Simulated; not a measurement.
# NbAl3 (I4/mmm): notebook

Runs on NbAl3. Level: LDA. Tasks: single point, equation of state.

Program: an electronic-structure code. These are calculated values, not measurements. Logs are shortened: lines on timing, memory, paths and dates and some standing lists are left out, and cuts for length are marked.

## Step 1: Starting point

The structure is tetragonal, space group I4/mmm (No. 139). The conventional cell has a = 3.834 Å, b = 3.834 Å, c = 8.585 Å, α = 90.00°, β = 90.00°, γ = 90.00°. Nb (site symmetry 4/mmm) has 12 Al at 2.71 to 2.88 Å as nearest neighbours. Al (site symmetry -4m2) is surrounded by 8 Al at 2.71 to 2.88 Å and 4 Nb at 2.88 Å. Around Al (site symmetry 4/mmm) lie 4 Nb at 2.71 Å and 8 Al at 2.88 Å.

The cell comes from a database or a generator and needn't be the stable form of this composition.

## Step 2: Single point, LDA, 14.83 Å³/atom (volume scaled by 0.94)

input.yaml

```yaml
crystal:
  lattice:
    - [-1.8778498417, 1.8778498417, 4.2048247388]
    - [1.8778498417, -1.8778498417, 4.2048247388]
    - [1.8778498417, 1.8778498417, -4.2048247388]
  atoms:
    - { symbol: Nb, position: [0.0, 0.0, 0.0] }
    - { symbol: Al, position: [0.25, 0.75, 0.5] }
    - { symbol: Al, position: [0.75, 0.25, 0.5] }
    - { symbol: Al, position: [0.5, 0.5, 0.0] }
hamiltonian:
  xc: lda
  pseudopotentials: { kind: paw }
kpoints:
  mp_grid: { grid: [10, 10, 10] }
scf:
  occupations: { method: fermi_dirac, width: 0.05 }
output:
  forces: true
  stress: true
  eigenvalues: true
```

Potentials or basis: built-in PAW.

Command:

```console
> dft run input.yaml --threads 2 --pin off --max-ram 5632MiB --backend cpu --events-out ev --progress --plain --runs-dir out
```

Log:

```text
Warning: RAYON_NUM_THREADS=2 ignored (pool sized by the plan → 2); use --threads N
Engine: dft, x86_64-unknown-linux-gnu
Pseudopotentials: kind: paw
Pseudopotential: Nb, paw, valence charge 13, recommended cutoff 420 eV (normal), Nb.paw
Pseudopotential: Al, paw, valence charge 3, recommended cutoff 420 eV (normal), Al.paw
Functional definition: SPW92
  exchange = slater_x
  correlation = pw_c
Crystal: 4 atoms, lattice volume = 59.310 Å³
Basis set: ecut = 420 eV, 1179 PW (Γ)
Bands: 15, of which v1, the nominal top of the filled ones, is band 11 counted from 1 (10 counted from 0)
Symmetry: 16 space group operations
Space group: I4/mmm (ITA 139), of the structure as read, at distance tolerance 3.9e-5 Å
k-points: 102 of 1000
Non-local potential: Nb, projectors of the file, l = 0: 3, l = 1: 2, l = 2: 2, l = 3: 1
Non-local potential: Al, projectors of the file, l = 0: 2, l = 1: 2, l = 2: 1
PAW form: soft (Blöchl's): semilocal exchange-correlation on the pseudo side does not see the compensation charge
PAW frozen core: Nb, regenerated for the run's functional, and the local potential with it (the file was generated under x = pbe(κ = 0.804, μ = 0.2195149727645171), c = pbe(β = 0.06672455060314922))
PAW frozen core: Al, regenerated for the run's functional, and the local potential with it (the file was generated under x = pbe(κ = 0.804, μ = 0.2195149727645171), c = pbe(β = 0.06672455060314922))
PAW one-centre angular grid: Nb, 590 points (default); XC on 64 Gauss nodes
PAW one-centre angular grid: Al, 110 points (default); XC on 64 Gauss nodes
Initial density: superposition of atomic densities (neutral atoms: chi_scale 0, normalization atom), corrected by the library's trained network
Initial wavefunctions: pseudopotential atomic-orbital guess
Functional: x = slater, c = lda
SCF iter   1: F=—  HF=-5982.943414 eV  |F-HF|=—  |Δ(HF+E_count)|=         —  Δρ=5.13e-3  dr2=2.07e-2  ethr=1.77e-3  ⟨swp⟩=5.9  Hψ=9271  notcnv=0
preconditioner: auto → Kerker (q_TF=auto, 2.313 Å⁻¹)  [metal: Δε(μ)=0.069 eV  Ē_g=6.153 eV  σ=0.050 eV  W_gap=0.33  n_scr=10 (ndim 8)  ℏωp=18.0 eV  f_vac=0.000  D(μ)=0.40/eV (n_scr^D=0)]
SCF iter   2: F=—  HF=-5982.939679 eV  |F-HF|=—  |Δ(HF+E_count)|=   3.73e-3  Δρ=2.69e-3  dr2=4.07e-3  ethr=9.41e-5  ⟨swp⟩=1.1  Hψ=2362  notcnv=0
SCF iter   3: F=—  HF=-5982.938617 eV  |F-HF|=—  |Δ(HF+E_count)|=   1.06e-3  Δρ=8.93e-4  dr2=6.85e-4  ethr=1.85e-5  ⟨swp⟩=1.2  Hψ=1664  notcnv=0
SCF iter   4: F=—  HF=-5982.938395 eV  |F-HF|=—  |Δ(HF+E_count)|=   2.22e-4  Δρ=1.65e-4  dr2=1.37e-5  ethr=3.12e-6  ⟨swp⟩=2.5  Hψ=2162  notcnv=0
SCF iter   5: F=—  HF=-5982.938389 eV  |F-HF|=—  |Δ(HF+E_count)|=   5.97e-6  Δρ=2.19e-5  dr2=1.54e-7  ethr=6.21e-8  ⟨swp⟩=2.4  Hψ=2389  notcnv=0
SCF iter   6: F=-5982.938389 eV  HF=-5982.938389 eV  |F-HF|=1.19e-9  |Δ(HF+E_count)|=  8.76e-10  Δρ=3.00e-6  dr2=4.44e-9  ethr=4.55e-10  ⟨swp⟩=4.6  Hψ=6147  notcnv=0
SCF 1 converged in 6 iterations: F = -5982.938389 eV  dr2 = 4.44e-9
SCF converged after 6 iterations
Free energy (F): -5982.938389 eV
Harris-Foulkes:  -5982.938389 eV  (|F-HF|=1.19e-9)
Internal energy: -5982.934646 eV  (E = F + TS)
E sigma→0 (E₀):  -5982.936518 eV
Entropy (-TS):   -0.003742 eV (-0.936 meV/atom)
Fermi energy:    11.975707 eV
--- Per-component energies (eV) ---
  E_band       = -81.515598
  E_kinetic    = 472.661952
  E_local      = -1088.544028  (includes V_loc(G=0)·N_el)
  E_nonlocal   = 159.277018
  E_hartree    = 402.396288
  E_xc         = -296.326189
  E_vxc        = -305.478384  (∫ρ·V_xc dr)
  E_paw        = -4296.443953  (= ΣΔE_a)
  E_vpaw       = -124.225574  (= ΣTr[D̂ρ^β])
  E_aug_tail   = -0.000007  (compensation charges beyond the density's cutoff)
  E_ewald      = -1336.548572
  E_core_change = 0.592844  (= ΣΔE_core)
  E_smearing   = -0.003742  (= −TS)
  E_closure    = 0.000000  (closes the sum)
  Σ components = -5982.938389   (vs F -5982.938389, Δ=0.00e0)
--- Forces (eV/Å), atoms counted from 1 ---
  atom   1  Nb     0.00000000     0.00000000     0.00000000
  atom   2  Al     0.00000000     0.00000000     0.00000000
  atom   3  Al     0.00000000    -0.00000000     0.00000000
  atom   4  Al     0.00000000     0.00000000     0.00000000
  max |Σ_I F_I| component: 6.94e-18 eV/Å
--- Stress (GPa, compression-positive) ---
        4.567870       0.000000       0.000000
        0.000000       4.567870      -0.000000
       -0.000000       0.000000       4.816989
  P = ⅓ Tr σ = 4.6509 GPa (46.509 kbar)
--- Band table (eV; the first three rows and the last of 102) ---
  k-point 0: bands = ["-42.2393", "-18.5038", "-18.5038", "-18.3585", "1.2571", "8.0374", "9.0962", "9.1153", "9.7891", "9.7891", "12.0443", "13.7555", "13.7555", "14.1231", "14.3193"]
  k-point 1: bands = ["-42.2385", "-18.5128", "-18.5111", "-18.3572", "1.4889", "8.2458", "8.5988", "9.0776", "9.2366", "10.3890", "11.1439", "13.9296", "13.9682", "14.0268", "14.8746"]
  k-point 2: bands = ["-42.2364", "-18.5347", "-18.5302", "-18.3539", "2.1613", "8.0925", "8.2465", "8.7539", "9.0749", "9.6999", "10.8255", "13.7254", "14.2779", "14.3376", "15.9006"]
  k-point 101: bands = ["-42.2390", "-18.5048", "-18.5048", "-18.3708", "3.1531", "3.7601", "8.5767", "10.9128", "10.9251", "10.9251", "11.8539", "11.8539", "12.2253", "15.1355", "17.5678"]
```

It took 1 s on 2 threads of AMD EPYC 9R45 (Zen 5), shared host; peak memory 0.42 GiB.

What came out:

```yaml
Free_energy: -5982.9384 eV
Pressure: 4.7 GPa
Band_gap_on_the_k_mesh: none (metal or under the smearing width)
```

Caveat: the PAW data sets come from PBE, with cores solved anew for the run's functional, which leaves a small shift of forces and pressure.

## Step 3: Single point, LDA, 15.14 Å³/atom (volume scaled by 0.96)

input.yaml: that of step 2 with these lines changed.

```diff
@@ -2,5 +2,5 @@
   lattice:
-    - [-1.8778498417, 1.8778498417, 4.2048247388]
-    - [1.8778498417, -1.8778498417, 4.2048247388]
-    - [1.8778498417, 1.8778498417, -4.2048247388]
+    - [-1.8910745721, 1.8910745721, 4.2344371563]
+    - [1.8910745721, -1.8910745721, 4.2344371563]
+    - [1.8910745721, 1.8910745721, -4.2344371563]
   atoms:
@@ -21 +21,5 @@
   eigenvalues: true
+  write_density: true
+  write_potential: true
+  elf: true
+  volumetric_format: npy
```

Potentials or basis: built-in PAW.

Command:

```console
> dft run input.yaml --threads 2 --pin off --max-ram 5632MiB --backend cpu --events-out ev --progress --plain --runs-dir out
```

Wall time 1.2 s (2 threads of AMD EPYC 9R45 (Zen 5), shared host); peak memory 0.42 GiB.

Results (log left out):

* Free energy: -5982.9623 eV
* Pressure: 1.5 GPa
* Band gap on the k mesh: none (metal or under the smearing width)

Caveat: the PAW data sets come from PBE, with cores solved anew for the run's functional, which leaves a small shift of forces and pressure.

## Step 4: Single point, LDA, 15.46 Å³/atom (volume scaled by 0.98)

input.yaml: that of step 3 with these lines changed.

```diff
@@ -2,5 +2,5 @@
   lattice:
-    - [-1.8910745721, 1.8910745721, 4.2344371563]
-    - [1.8910745721, -1.8910745721, 4.2344371563]
-    - [1.8910745721, 1.8910745721, -4.2344371563]
+    - [-1.9041168778, 1.9041168778, 4.263641094]
+    - [1.9041168778, -1.9041168778, 4.263641094]
+    - [1.9041168778, 1.9041168778, -4.263641094]
   atoms:
```

Command:

```console
> dft run input.yaml --threads 2 --pin off --max-ram 5632MiB --backend cpu --events-out ev --progress --plain --runs-dir out
```

Run time: 1.2 s. Hardware: 2 threads of AMD EPYC 9R45 (Zen 5), shared host; peak memory 0.42 GiB.

The run converged. Its results:

- Free energy: -5982.9624 eV
- Pressure: -1.4 GPa
- Band gap on the k mesh: none (metal or under the smearing width)

Caveat: the PAW data sets come from PBE, with cores solved anew for the run's functional, which leaves a small shift of forces and pressure.

## Step 5: Single point, LDA, 15.77 Å³/atom

input.yaml: that of step 4 with these lines changed.

```diff
@@ -2,5 +2,5 @@
   lattice:
-    - [-1.9041168778, 1.9041168778, 4.263641094]
-    - [1.9041168778, -1.9041168778, 4.263641094]
-    - [1.9041168778, 1.9041168778, -4.263641094]
+    - [-1.9169829227, 1.9169829227, 4.2924503537]
+    - [1.9169829227, -1.9169829227, 4.2924503537]
+    - [1.9169829227, 1.9169829227, -4.2924503537]
   atoms:
```

Command:

```console
> dft run input.yaml --threads 2 --pin off --max-ram 5632MiB --backend cpu --events-out ev --progress --plain --runs-dir out
```

Wall time 1.4 s (2 threads of AMD EPYC 9R45 (Zen 5), shared host); peak memory 0.43 GiB.

The run converged. Its results:

- Free energy: -5982.9411 eV
- Pressure: -4.0 GPa
- Band gap on the k mesh: none (metal or under the smearing width)

Caveat: the PAW data sets come from PBE, with cores solved anew for the run's functional, which leaves a small shift of forces and pressure.

## Step 6: Single point, LDA, 16.09 Å³/atom (volume scaled by 1.02)

input.yaml: that of step 5 with these lines changed.

```diff
@@ -2,5 +2,5 @@
   lattice:
-    - [-1.9169829227, 1.9169829227, 4.2924503537]
-    - [1.9169829227, -1.9169829227, 4.2924503537]
-    - [1.9169829227, 1.9169829227, -4.2924503537]
+    - [-1.9296785438, 1.9296785438, 4.3208780057]
+    - [1.9296785438, -1.9296785438, 4.3208780057]
+    - [1.9296785438, 1.9296785438, -4.3208780057]
   atoms:
```

Potentials or basis: built-in PAW.

Command:

```console
> dft run input.yaml --threads 2 --pin off --max-ram 5632MiB --backend cpu --events-out ev --progress --plain --runs-dir out
```

Run time: 1.3 s. Hardware: 2 threads of AMD EPYC 9R45 (Zen 5), shared host; peak memory 0.42 GiB.

It converged, with:

| Item | Value |
| --- | --- |
| Free energy | -5982.9005 eV |
| Pressure | -6.3 GPa |
| Band gap on the k mesh | none (metal or under the smearing width) |

Caveat: the PAW data sets come from PBE, with cores solved anew for the run's functional, which leaves a small shift of forces and pressure.

## Step 7: Single point, LDA, 16.40 Å³/atom (volume scaled by 1.04)

input.yaml: that of step 6 with these lines changed.

```diff
@@ -2,5 +2,5 @@
   lattice:
-    - [-1.9296785438, 1.9296785438, 4.3208780057]
-    - [1.9296785438, -1.9296785438, 4.3208780057]
-    - [1.9296785438, 1.9296785438, -4.3208780057]
+    - [-1.9422092751, 1.9422092751, 4.3489364413]
+    - [1.9422092751, -1.9422092751, 4.3489364413]
+    - [1.9422092751, 1.9422092751, -4.3489364413]
   atoms:
@@ -21,5 +21 @@
   eigenvalues: true
-  write_density: true
-  write_potential: true
-  elf: true
-  volumetric_format: npy
```

Command:

```console
> dft run input.yaml --threads 2 --pin off --max-ram 5632MiB --backend cpu --events-out ev --progress --plain --runs-dir out
```

Wall time 1 s (2 threads of AMD EPYC 9R45 (Zen 5), shared host); peak memory 0.41 GiB.

It converged, with:

- Free energy: -5982.8425 eV
- Pressure: -8.4 GPa
- Band gap on the k mesh: none (metal or under the smearing width)

Caveat: the PAW data sets come from PBE, with cores solved anew for the run's functional, which leaves a small shift of forces and pressure.

## Step 8: Single point, LDA, 16.72 Å³/atom (volume scaled by 1.06)

input.yaml: that of step 7 with these lines changed.

```diff
@@ -2,5 +2,5 @@
   lattice:
-    - [-1.9422092751, 1.9422092751, 4.3489364413]
-    - [1.9422092751, -1.9422092751, 4.3489364413]
-    - [1.9422092751, 1.9422092751, -4.3489364413]
+    - [-1.9545803683, 1.9545803683, 4.3766374202]
+    - [1.9545803683, -1.9545803683, 4.3766374202]
+    - [1.9545803683, 1.9545803683, -4.3766374202]
   atoms:
```

Command:

```console
> dft run input.yaml --threads 2 --pin off --max-ram 5632MiB --backend cpu --events-out ev --progress --plain --runs-dir out
```

Wall time 1.1 s (2 threads of AMD EPYC 9R45 (Zen 5), shared host); peak memory 0.42 GiB.

Results (log left out):

```
Free energy            : -5982.7690 eV
Pressure               : -10.3 GPa
Band gap on the k mesh : none (metal or under the smearing width)
```

Caveat: the PAW data sets come from PBE, with cores solved anew for the run's functional, which leaves a small shift of forces and pressure.

## Step 9: Equation of state, LDA

Potentials or basis: built-in PAW.

This step only gathers the single runs of the series.

Results:

```yaml
Equilibrium_volume: 15.30 Å³/atom
Bulk_modulus_at_fixed_shape_and_positions: 139 GPa
Pressure_derivative_of_the_bulk_modulus: 4.1
```

Energy against volume, from the lowest point:
```tsv
volume (Å³/atom)	energy (meV/atom)
14.828	6.00
15.143	0.03
15.459	0.00
15.774	5.33
16.089	15.47
16.405	29.96
16.720	48.36
```

Caveat: the cell was scaled at fixed shape and fractional positions, which overstates the stiffness of a crystal with free parameters, most of all of layers and chains.
